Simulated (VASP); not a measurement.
# K₂S: convergence, self-consistent run

K₂S, Fm-3m (no. 225), 3 atoms in the cell. RSCAN; PAW potentials K_sv, S (PBE set). VASP 6.6.1.

Wanted: energy within 0.2 meV/atom; levels at the zone centre within 0.003 eV.

What the run is for: comparing ways to start.

Levels at the zone centre: counted from the valence top at that point.

POSCAR:
```
K2S
1.0
    0.0000000000      3.7069394613      3.7069394613
    3.7069394613      0.0000000000      3.7069394613
    3.7069394613      3.7069394613      0.0000000000
K S
2 1
Direct
    0.2500000000      0.2500000000      0.2500000000
    0.7500000000      0.7500000000      0.7500000000
    0.0000000000      0.0000000000      0.0000000000
```

## How the run starts

| How the run starts | Energy less reference (meV/atom) | Levels at the zone centre, largest deviation (eV) | Time (s) |
|---|---|---|---|
| from scratch: 23 SCF iterations | 0.00 | 0.0000 | 114 |
| PBE orbitals (WAVECAR): 14 + 12 SCF iterations (time of both runs) | 0.00 | 0.0003 | 89 |
| PBE density (CHGCAR): 14 + 23 SCF iterations (time of both runs) | 0.00 | 0.0002 | 157 |
| loose PBE orbitals: 11 + 12 SCF iterations (time of both runs) | 0.00 | 0.0003 | 88 |

## Question

For each series: keep the first row unless others stay within half of the tolerance and take at least 30 % less time, and then take the fastest.

## Answer

- How the run starts: from scratch: 23 SCF iterations

The chosen settings are those of the reference run.

Values of the reference run: Levels at the zone centre: 0, 0, 2.875 eV from the valence top at Gamma.

## The input

INCAR:
```
ALGO = Normal
EDIFF = 1E-6
EFERMI = MIDGAP
ENCUT = 440
GGA_COMPAT = F
ISIF = 2
ISMEAR = 0
LASPH = T
LCHARG = F
LMIXTAU = T
LREAL = F
LWAVE = F
METAGGA = RSCAN
NELM = 120
PREC = Accurate
SIGMA = 0.03
```

KPOINTS:
```
k-points
0
Gamma
  6 6 6
```

Commands:
```
cat potpaw_PBE.64/K_sv/POTCAR potpaw_PBE.64/S/POTCAR > POTCAR
mpirun -np 1 vasp_std > vasp.out
```

The chosen input took VASP 6.6.1 114 s on 1 core (Intel Xeon Platinum 8259CL @ 2.50GHz (Skylake/Cascade Lake)), a shared host.
